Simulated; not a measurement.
# SnS2 (P6_3mc): settings compared

The runs below take SnS2 through band structure, with PBEsol, LDA.

Program: an electronic-structure code. These are calculated values, not measurements. Logs are shortened: lines on timing, memory, paths and dates and some standing lists are left out, and cuts for length are marked.

## (1) The crystal as given

It takes space group P6_3mc (No. 186, hexagonal). The conventional cell has a = 3.676 Å, b = 3.676 Å, c = 12.339 Å, α = 90.00°, β = 90.00°, γ = 120.00°. Around Sn (site symmetry 3m) lie 6 S at 2.58 Å. S (site symmetry 3m) has 3 Sn at 2.58 Å as nearest neighbours. S (site symmetry 3m) has 3 Sn at 2.58 Å as nearest neighbours.

Measurements of this composition are mostly on another form, of space group No. 164.

## (2) Band structure, PBEsol

input.yaml

```yaml
crystal:
  lattice:
    - [3.6758468805, 0.0, 0.0]
    - [-1.8379234402, 3.1833767789, 0.0]
    - [0.0, 0.0, 12.33894862]
  atoms:
    - { symbol: Sn, position: [0.6666666667, 0.3333333333, 0.12501007] }
    - { symbol: Sn, position: [0.3333333333, 0.6666666667, 0.62501007] }
    - { symbol: S, position: [0.0, 0.0, 0.50658781] }
    - { symbol: S, position: [0.0, 0.0, 0.00658781] }
    - { symbol: S, position: [0.3333333333, 0.6666666667, 0.24340412] }
    - { symbol: S, position: [0.6666666667, 0.3333333333, 0.74340412] }
kpoints:
  mp_grid: { grid: [8, 8, 3] }
  band_path:
    path:
      - [0.0, 0.0, 0.0]
      - [0.5, 0.0, 0.0]
      - [0.3333333333, 0.3333333333, 0.0]
      - [0.0, 0.0, 0.0]
      - [0.0, 0.0, 0.5]
      - [0.5, 0.0, 0.5]
      - [0.3333333333, 0.3333333333, 0.5]
      - [0.0, 0.0, 0.5]
    npoints: 8
scf:
  occupations: { method: fermi_dirac, width: 0.05 }
hamiltonian:
  xc: pbesol
  pseudopotentials: { kind: all_electron, lapw: { basis_error: 0.002 } }
output:
  forces: true
  stress: true
  eigenvalues: true
```

Potentials or basis: all-electron LAPW, scalar-relativistic.

Command:

```bash
> dft run input.yaml --threads 4 --pin off --max-ram 12288MiB --backend cpu --events-out ev --progress --plain --runs-dir out
```

Standard output:

```text
Warning: RAYON_NUM_THREADS=4 ignored (pool sized by the plan → 4); use --threads N
LAPW: plane waves up to 7.522 Å⁻¹, error target 2.0e-3 eV per atom; small_component_spin mean_spin; S in spheres of 1.122 Å, 14 of its electrons in bands, Dirac shells []; Sn in spheres of 1.455 Å, 22 of its electrons in bands, Dirac shells [] (how accurate: hamiltonian.pseudopotentials.lapw.basis_error, Limitations)
Engine: dft, aarch64-unknown-linux-gnu
Pseudopotentials: kind: all_electron
Pseudopotential: Sn, LAPW, valence charge 22, lapw/all_electron/scalar/gaussian/Sn, Koelling and Harmon's equation, gaussian nucleus
Pseudopotential: S, LAPW, valence charge 14, lapw/all_electron/scalar/gaussian/S, Koelling and Harmon's equation, gaussian nucleus
Functional definition: PBEsol
  exchange = pbesol_x
  correlation = pbesol_c
Crystal: 6 atoms, lattice volume = 144.386 Å³
Basis set: ecut = 215.57030355199709 eV, 1067 PW (Γ), exchange–correlation at level 2
Bands: 60, of which v1, the nominal top of the filled ones, is band 50 counted from 1 (49 counted from 0)
Symmetry: 12 space group operations
Space group: P63mc (ITA 186), of the structure as read, at distance tolerance 5.2e-5 Å
k-points: 20 of 192 (time reversal used)
Non-local potential: Sn, projectors of the file, none
Non-local potential: S, projectors of the file, none
Initial density: superposition of atomic densities (chi_scale 0.1, normalization cell, long waves kept (reshape's long-wave potential 0.19 eV rms))
Initial wavefunctions: plane waves of lowest kinetic energy (no species holds an atomic orbital)
Functional: x = pbesol(κ = 0.804, μ = 0.12345679012345678), c = pbesol(β = 0.046)
iter 1 solved again at ethr=2.56e-3 eV; its pass at ethr=1.00e-1 eV (dr2=2.56e0 eV) is discarded
SCF iter   1: F=—  HF=-379415.647618 eV  |F-HF|=—  |Δ(HF+E_count)|=         —  Δρ=3.36e-2  dr2=2.56e0  ethr=2.56e-3  ⟨swp⟩=2.0  Hψ=8274  notcnv=0
preconditioner: auto → Resta (q_TF=auto, 2.566 Å⁻¹)  ε∞=2.9  [insulator: Δε(μ)=1.831 eV  Ē_g=16.057 eV  σ=0.050 eV  W_gap=1.00  n_scr=52 (ndim 8)  ℏωp=22.3 eV  f_vac=0.150  D(μ)=0.00/eV (n_scr^D=0)  ε∞_Penn≈2.9]
SCF iter   2: F=—  HF=-379414.716147 eV  |F-HF|=—  |Δ(HF+E_count)|=   9.31e-1  Δρ=1.37e-2  dr2=3.06e-1  ethr=2.56e-3  ⟨swp⟩=3.0  Hψ=3579  notcnv=0
SCF iter   3: F=—  HF=-379414.651786 eV  |F-HF|=—  |Δ(HF+E_count)|=   6.44e-2  Δρ=6.55e-3  dr2=7.10e-2  ethr=3.06e-4  ⟨swp⟩=2.0  Hψ=3448  notcnv=0
iter 4 solved again at ethr=2.74e-6 eV; its pass at ethr=7.10e-5 eV (dr2=2.74e-3 eV) is discarded
SCF iter   4: F=—  HF=-379414.647532 eV  |F-HF|=—  |Δ(HF+E_count)|=         —  Δρ=1.25e-3  dr2=2.70e-3  ethr=2.74e-6  ⟨swp⟩=2.0  Hψ=5837  notcnv=0
the basis was enlarged: its passes take 64.1 KiB over the memory plan, 4 of 4 planned eigensolver slots
SCF iter   5: F=—  HF=-379414.647527 eV  |F-HF|=—  |Δ(HF+E_count)|=   5.21e-6  Δρ=3.20e-4  dr2=1.72e-4  ethr=2.70e-6  ⟨swp⟩=2.3  Hψ=3254  notcnv=0
SCF iter   6: F=—  HF=-379414.647663 eV  |F-HF|=—  |Δ(HF+E_count)|=   1.36e-4  Δρ=1.36e-4  dr2=3.15e-5  ethr=1.72e-7  ⟨swp⟩=3.0  Hψ=3381  notcnv=0
SCF iter   7: F=—  HF=-379414.647722 eV  |F-HF|=—  |Δ(HF+E_count)|=   5.94e-5  Δρ=3.21e-5  dr2=2.58e-6  ethr=3.15e-8  ⟨swp⟩=3.0  Hψ=3470  notcnv=0
SCF iter   8: F=—  HF=-379414.647729 eV  |F-HF|=—  |Δ(HF+E_count)|=   6.48e-6  Δρ=8.97e-6  dr2=1.94e-7  ethr=2.58e-9  ⟨swp⟩=3.0  Hψ=3568  notcnv=0
SCF iter   9: F=-379414.647729 eV  HF=-379414.647729 eV  |F-HF|=3.80e-8  |Δ(HF+E_count)|=   5.01e-7  Δρ=3.10e-6  dr2=2.59e-8  ethr=1.94e-10  ⟨swp⟩=3.0  Hψ=3510  notcnv=0
SCF 1 converged in 9 iterations: F = -379414.647729 eV  dr2 = 2.59e-8
NSCF: frozen V_eff on 57 k-points
SCF converged after 9 iterations
Free energy (F): -379414.647729 eV
Harris-Foulkes:  -379414.647729 eV  (|F-HF|=3.80e-8)
Internal energy: -379414.647729 eV  (E = F + TS)
E sigma→0 (E₀):  -379414.647729 eV
Entropy (-TS):   -0.000000 eV (-0.000 meV/atom)
Fermi energy:    7.828671 eV
--- Per-component energies (eV) ---
  E_band       = -6589.340201
  E_kinetic    = 396943.255165
  E_xc         = -11566.636748
  E_electrostatic = -764791.266146  (all electrons and nuclei)
  E_smearing   = -0.000000  (= −TS)
  E_closure    = 0.000000  (closes the sum)
  E_atoms      = -379386.249549  (free atoms, spherical and without spin; not in F)
  Σ components = -379414.647729   (vs F -379414.647729, Δ=0.00e0)
  Basis errors (estimates in eV, not in F): energy 9.8e-4 per atom: plane waves 8.8e-4 (5.2e-4 summed), levels above the bands 7.4e-65, relativity 7.8e-8, radial functions 9.3e-5, core shells 1.3e-8; eigenvalues (radial functions only) 4.0e-6; not estimated: angular momenta, meshes, grids; target (lapw.basis_error) 2.0e-3; muffin-tin radii S 1.122 Å, Sn 1.455 Å
--- Forces (eV/Å), atoms counted from 1 ---
  atom   1  Sn     0.00000000     0.00000000     0.00062183
  atom   2  Sn     0.00000000    -0.00000000     0.00062183
  atom   3  S     -0.00000000     0.00000000    -0.04466701
  atom   4  S      0.00000000    -0.00000000    -0.04466701
  atom   5  S      0.00000000     0.00000000     0.04404015
  atom   6  S     -0.00000000    -0.00000000     0.04404015
  max |Σ_I F_I| component: 1.01e-5 eV/Å
--- Stress (GPa, compression-positive) ---
       -0.908513      -0.000000      -0.000000
       -0.000000      -0.908513       0.000000
       -0.000000       0.000000       0.096303
  P = ⅓ Tr σ = -0.5736 GPa (-5.736 kbar)
--- Band table (eV; the first three rows and the last of 20) ---
  k-point 0: bands = ["-196.8035", "-196.8035", "-196.8007", "-196.8007", "-141.8755", "-141.8755", "-141.8755", "-141.8755", "-141.8726", "-141.8726", "-141.8726", "-141.8726", "-141.8267", "-141.8267", "-141.8241", "-141.8241", "-121.3930", "-121.3930", "-77.2361", "-77.2361", "-77.2361", "-77.2361", "-77.2345", "-77.2345", "-13.6308", "-13.6308", "-13.6308", "-13.6308", "-13.5889", "-13.5888", "-13.5625", "-13.5625", "-13.5625", "-13.5625", "-6.4512", "-6.3555", "-4.6956", "-4.4817", "1.8354", "2.5508", "5.5851", "6.5006", "6.5006", "6.5631", "6.5631", "6.8883", "6.8883", "6.9622", "6.9622", "7.0518", "9.0243", "10.0026", "10.6860", "10.7698", "12.3570", "12.3570", "12.4326", "12.4326", "15.7270", "16.0933"]
  k-point 1: bands = ["-196.8035", "-196.8035", "-196.8007", "-196.8007", "-141.8755", "-141.8755", "-141.8755", "-141.8755", "-141.8726", "-141.8726", "-141.8726", "-141.8726", "-141.8267", "-141.8267", "-141.8241", "-141.8241", "-121.3930", "-121.3930", "-77.2361", "-77.2361", "-77.2361", "-77.2361", "-77.2345", "-77.2345", "-13.6308", "-13.6308", "-13.6308", "-13.6308", "-13.5889", "-13.5888", "-13.5625", "-13.5625", "-13.5625", "-13.5625", "-6.4288", "-6.3811", "-4.6414", "-4.5346", "1.9892", "2.3405", "5.9280", "6.5143", "6.5143", "6.5451", "6.5451", "6.6315", "6.9091", "6.9091", "6.9456", "6.9456", "9.3493", "9.8151", "10.7062", "10.7480", "12.3760", "12.3760", "12.4138", "12.4138", "15.7538", "15.8768"]
  k-point 2: bands = ["-196.8035", "-196.8035", "-196.8007", "-196.8007", "-141.8755", "-141.8755", "-141.8755", "-141.8755", "-141.8726", "-141.8726", "-141.8726", "-141.8726", "-141.8267", "-141.8267", "-141.8241", "-141.8241", "-121.3930", "-121.3930", "-77.2362", "-77.2362", "-77.2361", "-77.2361", "-77.2345", "-77.2345", "-13.6406", "-13.6405", "-13.6225", "-13.6225", "-13.5823", "-13.5822", "-13.5678", "-13.5678", "-13.5614", "-13.5614", "-6.2792", "-6.1843", "-4.5684", "-4.3628", "1.8446", "2.4007", "5.2754", "5.5221", "5.7455", "6.0488", "6.1251", "6.2944", "6.3595", "6.9796", "7.0561", "7.0842", "9.7776", "10.1211", "11.4239", "11.4628", "12.2974", "12.6762", "12.7253", "12.8156", "14.9322", "15.2579"]
  k-point 19: bands = ["-196.8035", "-196.8035", "-196.8007", "-196.8007", "-141.8755", "-141.8755", "-141.8755", "-141.8755", "-141.8726", "-141.8726", "-141.8726", "-141.8726", "-141.8267", "-141.8267", "-141.8241", "-141.8241", "-121.3930", "-121.3930", "-77.2366", "-77.2366", "-77.2364", "-77.2364", "-77.2345", "-77.2345", "-13.6726", "-13.6725", "-13.6358", "-13.6358", "-13.5737", "-13.5737", "-13.5492", "-13.5492", "-13.5375", "-13.5374", "-4.2121", "-4.1978", "-3.9287", "-3.9153", "0.1217", "0.1257", "3.1823", "3.2204", "3.5381", "3.6004", "4.1884", "4.3001", "6.1531", "6.3246", "6.5903", "6.6463", "9.6967", "9.7008", "12.8886", "12.9935", "13.3416", "13.4936", "14.2899", "14.2934", "14.7270", "15.0765"]
```

Wall time 21 s (4 threads of Arm Neoverse V2, shared host); peak memory 0.53 GiB.

What came out:

```
Free energy             : -379414.6477 eV
Pressure                : -0.6 GPa
Largest force           : 0.045 eV/Å
Band gap on the k mesh  : 1.32 eV, indirect (least direct gap 1.55 eV)
Band gap along the path : 1.32 eV, indirect (least direct gap 1.55 eV)
```

Forces in eV/Å, atoms in the order of the input:
```
Sn   0.000  0.000  0.001
Sn   0.000  0.000  0.001
S    0.000  0.000 -0.045
S    0.000  0.000 -0.045
S    0.000  0.000  0.044
S    0.000  0.000  0.044
```

Stress tensor (GPa, compression positive):
```
-0.91  0.00  0.00
 0.00 -0.91  0.00
 0.00  0.00  0.10
```

Levels at the corners of the path, in eV from the valence-band top:
```tsv
point	band 47	band 48	band 49	band 50	band 51	band 52	band 53	band 54
Γ	-0.23	-0.15	-0.15	-0.06	1.91	2.89	3.57	3.66
M	-0.72	-0.42	-0.30	-0.22	1.32	1.62	4.48	4.76
K	-1.03	-0.72	-0.72	-0.33	2.69	2.69	5.55	5.97
Γ	-0.23	-0.15	-0.15	-0.06	1.91	2.89	3.57	3.66
A	-0.19	-0.19	-0.19	-0.19	2.49	2.49	3.61	3.61
L	-0.60	-0.60	-0.32	-0.32	1.54	1.54	4.58	4.58
H	-0.68	-0.68	-0.68	-0.68	2.62	2.62	6.09	6.09
A	-0.19	-0.19	-0.19	-0.19	2.49	2.49	3.61	3.61
```

Caveat: spin-orbit coupling is left out, which moves the levels of the heavy elements; this functional lacks dispersion, which binds the layers, so the pressure and a relaxed spacing across them are unreliable.

## (3) Band structure, LDA

input.yaml, as its differences from that of step 2:

```diff
@@ -28,3 +28,3 @@
 hamiltonian:
-  xc: pbesol
+  xc: lda
   pseudopotentials: { kind: all_electron, lapw: { basis_error: 0.002 } }
```

Potentials or basis: all-electron LAPW, scalar-relativistic.

Command:

```bash
> dft run input.yaml --threads 4 --pin off --max-ram 12288MiB --backend cpu --events-out ev --progress --plain --runs-dir out
```

Standard output:

```text
Warning: RAYON_NUM_THREADS=4 ignored (pool sized by the plan → 4); use --threads N
LAPW: plane waves up to 7.531 Å⁻¹, error target 2.0e-3 eV per atom; small_component_spin mean_spin; S in spheres of 1.122 Å, 14 of its electrons in bands, Dirac shells []; Sn in spheres of 1.454 Å, 22 of its electrons in bands, Dirac shells [] (how accurate: hamiltonian.pseudopotentials.lapw.basis_error, Limitations)
[... 65 lines left out ...]
  k-point 1: bands = ["-196.3731", "-196.3731", "-196.3698", "-196.3698", "-142.0883", "-142.0883", "-142.0883", "-142.0883", "-142.0849", "-142.0849", "-142.0849", "-142.0849", "-142.0386", "-142.0386", "-142.0356", "-142.0356", "-121.3174", "-121.3174", "-77.2459", "-77.2459", "-77.2459", "-77.2459", "-77.2426", "-77.2426", "-13.7661", "-13.7661", "-13.7661", "-13.7661", "-13.7194", "-13.7194", "-13.6944", "-13.6944", "-13.6944", "-13.6944", "-6.5750", "-6.5268", "-4.7691", "-4.6601", "1.7945", "2.1502", "5.7445", "6.3575", "6.3575", "6.3886", "6.3886", "6.4642", "6.7691", "6.7691", "6.8063", "6.8063", "9.0727", "9.5546", "10.4871", "10.5275", "12.1510", "12.1510", "12.1894", "12.1894", "15.5250", "15.6381"]
  k-point 2: bands = ["-196.3731", "-196.3731", "-196.3698", "-196.3698", "-142.0883", "-142.0883", "-142.0883", "-142.0883", "-142.0849", "-142.0849", "-142.0849", "-142.0849", "-142.0386", "-142.0386", "-142.0356", "-142.0356", "-121.3174", "-121.3174", "-77.2460", "-77.2460", "-77.2459", "-77.2459", "-77.2426", "-77.2426", "-13.7759", "-13.7759", "-13.7578", "-13.7578", "-13.7129", "-13.7128", "-13.6997", "-13.6997", "-13.6933", "-13.6933", "-6.4245", "-6.3287", "-4.6965", "-4.4867", "1.6462", "2.2077", "5.1025", "5.3676", "5.5618", "5.8946", "5.9719", "6.1397", "6.2072", "6.8346", "6.9103", "6.9412", "9.5153", "9.8778", "11.1959", "11.2435", "12.0641", "12.4441", "12.4982", "12.5896", "14.7364", "15.0917"]
  k-point 19: bands = ["-196.3731", "-196.3731", "-196.3698", "-196.3698", "-142.0883", "-142.0883", "-142.0883", "-142.0883", "-142.0849", "-142.0849", "-142.0849", "-142.0849", "-142.0386", "-142.0386", "-142.0356", "-142.0356", "-121.3174", "-121.3174", "-77.2464", "-77.2464", "-77.2462", "-77.2462", "-77.2426", "-77.2426", "-13.8075", "-13.8075", "-13.7704", "-13.7704", "-13.7059", "-13.7059", "-13.6816", "-13.6816", "-13.6677", "-13.6677", "-4.3339", "-4.3193", "-4.0515", "-4.0378", "-0.1103", "-0.1063", "3.0269", "3.0666", "3.3857", "3.4490", "4.0291", "4.1442", "5.9945", "6.1695", "6.4404", "6.4971", "9.4550", "9.4584", "12.6506", "12.7523", "13.1143", "13.2662", "14.0547", "14.0610", "14.5395", "14.8986"]
```

bands.tsv:

```text
[... 71 lines left out ...]
```

It took 21 s on 4 threads of Arm Neoverse V2, shared host; peak memory 0.53 GiB.

Results:

| Item | Value |
| --- | --- |
| Free energy | -379213.0673 eV |
| Pressure | -2.3 GPa |
| Largest force | 0.064 eV/Å |
| Band gap on the k mesh | 1.22 eV, indirect (least direct gap 1.44 eV) |
| Band gap along the path | 1.22 eV, indirect (least direct gap 1.44 eV) |

Forces in eV/Å, atoms in the order of the input:
```
Sn   0.000  0.000  0.001
Sn   0.000  0.000  0.001
S    0.000  0.000  0.062
S    0.000  0.000  0.062
S    0.000  0.000 -0.064
S    0.000  0.000 -0.064
```

Levels at the corners of the path, in eV from the valence-band top:
```
point  band 48  band 49  band 50  band 51  band 52  band 53
    Γ    -0.15    -0.15    -0.06     1.76     2.78     3.50
    M    -0.43    -0.30    -0.22     1.22     1.52     4.39
    K    -0.73    -0.73    -0.33     2.59     2.59     5.46
    Γ    -0.15    -0.15    -0.06     1.76     2.78     3.50
    A    -0.18    -0.18    -0.18     2.37     2.37     3.54
    L    -0.61    -0.32    -0.32     1.45     1.45     4.49
    H    -0.69    -0.69    -0.69     2.52     2.52     6.00
    A    -0.18    -0.18    -0.18     2.37     2.37     3.54
```

Caveat: spin-orbit coupling is left out, which moves the levels of the heavy elements.
